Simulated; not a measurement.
K₂Se: strain and displacement

```
K Se
1.0
     0.00000    3.83800    3.83800
     3.83800    0.00000    3.83800
     3.83800    3.83800    0.00000
K Se
2 1
Direct
  0.25000 0.25000 0.25000
  0.75000 0.75000 0.75000
  0.00000 0.00000 0.00000
```

Atom numbers follow the list: K1, K2, Se3.

The conventional cell has a = 7.676 Å, b = 7.676 Å, c = 7.676 Å, α = 90.00°, β = 90.00°, γ = 90.00°. K (atom 1) is surrounded by 4 Se at 3.32 Å. Se (atom 3) is surrounded by 8 K at 3.32 Å.

The cell is COD entry 1011376, as deposited and not checked against the literature; nothing was relaxed.

Level of theory: DFT, LDA, all-electron LAPW, scalar-relativistic.

Sampling and basis: a Γ-centred 6×6×6 k mesh, Fermi–Dirac smearing of 0.03 eV, basis error target 1 meV/atom, no spin polarisation.

The unchanged cell is at -1.48 GPa.

Semilocal functionals give too small gaps.

x, y and z are the Cartesian axes of the cell as listed; fractional coordinates follow a strain, and an engineering shear is twice the off-diagonal strain component.

Problem. With this change (equal xy, yz and zx engineering shear strains of -2 %), what becomes of the energy and stress and forces and gap?

Solution. Energy change +1 meV/atom; stress change (xx, yy, zz, yz, xz, xy) 0.02, 0.02, 0.02, 0.20, 0.20, 0.20 GPa, compression positive; change of the force on K1 (0.022, 0.022, 0.022) eV/Å; gap on the k mesh 1.90 → 1.88 eV.

With equal xy, yz and zx engineering shear strains of -1 %: energy change under 1 meV/atom; stress change (xx, yy, zz, yz, xz, xy) 0.01, 0.01, 0.01, 0.09, 0.09, 0.09 GPa, compression positive; gap on the k mesh 1.90 → 1.89 eV.

Problem. With this change (equal xy, yz and zx engineering shear strains of +1 %), what becomes of the energy and stress and gap?

Solution. Energy change under 1 meV/atom; stress change (xx, yy, zz, yz, xz, xy) 0.01, 0.01, 0.01, -0.09, -0.09, -0.09 GPa, compression positive; gap on the k mesh 1.90 → 1.89 eV.

Problem. With this change (equal xy, yz and zx engineering shear strains of +2 %), what becomes of the energy and stress and forces and gap?

Solution. Energy change +1 meV/atom; stress change (xx, yy, zz, yz, xz, xy) 0.02, 0.02, 0.02, -0.17, -0.17, -0.17 GPa, compression positive; change of the force on K2 (0.015, 0.015, 0.015) eV/Å; gap on the k mesh 1.90 → 1.88 eV.

Timing: 5 timed runs behind this (inputs of 3 atoms) needed 15 to 20 s of wall time each (median 16 s), on one thread of Arm Neoverse V1 or Arm Neoverse V2. Launch command: `dft run input.yaml --threads 1 --pin off --max-ram 4096MiB --backend cpu --events-out ev --progress --plain --runs-dir out`. The hosts were shared, and the program was a development build.
